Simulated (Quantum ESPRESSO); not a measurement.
CuPd (Skaergaardite) under changes of volume

One of the cells (13.339 Å³/atom); the others are scaled copies at fixed shape and fractional positions:

```
Pd Cu
1.0
     2.98800    0.00000    0.00000
     0.00000    2.98800    0.00000
     0.00000    0.00000    2.98800
Pd Cu
1 1
Direct
  0.50000 0.50000 0.50000
  0.00000 0.00000 0.00000
```

* Program: Quantum ESPRESSO 7.5
* Functional: PBEsol
* Potentials or basis: GBRV 1.5 PBEsol
* Cutoff: 762 eV
* Density cutoff: 6095 eV
* k mesh: 9 × 9 × 9
* Occupations: fermi-dirac, width 0.05 eV
* Spin: no spin polarisation

```tsv
volume (Å³/atom)	energy over the lowest point (meV/atom)	pressure (GPa)
12.538	11.76	7.7
12.805	2.35	3.2
13.072	0.00	-0.8
13.339	3.89	-4.3
13.605	?	?
13.872	27.45	-10.1
14.139	45.82	-12.4
```

Q: What does the run at 13.605 Å³/atom give?

A: Energy over the lowest point 13.27 meV/atom; pressure -7.4 GPa.

Worked out: A Birch-Murnaghan fit of order 3 (a polynomial in V^(-2/3)) to the other rows has its minimum at 13.03 Å³/atom with B0 = V·E''(V) = 186 GPa and B' = 5.3. It gives 13.25 meV/atom at 13.605 Å³/atom, against the run's 13.27, and -dE/dV = -7.1 GPa, against -7.4.

Energies are extrapolated to zero smearing.

Time and hardware: 7 timed runs behind this (PBEsol single point; inputs of 2 atoms) took 6.6 to 7.5 s of wall time each (median 6.8 s), on 2 MPI ranks of AMD EPYC 9R45 (Zen 5). Launch command: `OMP_NUM_THREADS=1 mpirun -n 2 pw.x -nk 2 -in pw.in > pw.out`. The hosts were shared with other jobs.
